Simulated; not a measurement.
**CuSe2: reading a single point**

```
Cu Se
1.0
     5.06976    0.00000    0.00000
     0.00000    6.25101    0.00000
     0.00000    0.00000    3.78717
Cu Se
2 4
Direct
  0.00000 0.00000 0.00000
  0.50000 0.50000 0.50000
  0.17600 0.38700 0.00000
  0.82400 0.61300 0.00000
  0.67600 0.11300 0.50000
  0.32400 0.88700 0.50000
```

The numbers come from plane-wave PAW DFT: PBE, with U_eff = 2.16 eV on Cu d (all-electron-ortho-atomic projectors), spin-orbit coupling, 420 eV, 4×4×6 Γ-centred k points, fermi-dirac occupations (width 0.1 eV). Nothing was relaxed.

The state carries no moments; the state need not be the lowest.

**At the Fermi level.** It is a metal, with about 2.6 states/eV a cell as the mean within 0.25 eV of the Fermi level, mostly Se p (75 %) and Cu d (19 %).
**Stress.** The pressure is 1.9 GPa (compression positive), so with the atoms held at these fractions the cell would first expand; the forces are large, so a full relaxation may end otherwise. The principal stresses 0.2, 2.1, 3.3 GPa differ, so its shape would change too.
**Forces.** The largest is on Se3 (and as large on other atoms): 0.97 eV/Å, components (0.84, -0.49, 0.00). It makes 172° with the line to a nearest neighbour, Se4 at 2.28 Å, pointing away from it.
**Charges.** Bader charges in e: Cu +0.40, Se -0.20. In the mean Cu gives up most and Se takes most.

Origin: a database entry at a rescaled volume. Caveats: the k mesh is coarse if the cell is a metal; the SCF threshold is loose for a stress.

The run behind this (6 atoms in its input) took 3.9 min (wall time) on 2 threads (processor not recorded). The program was a development build.
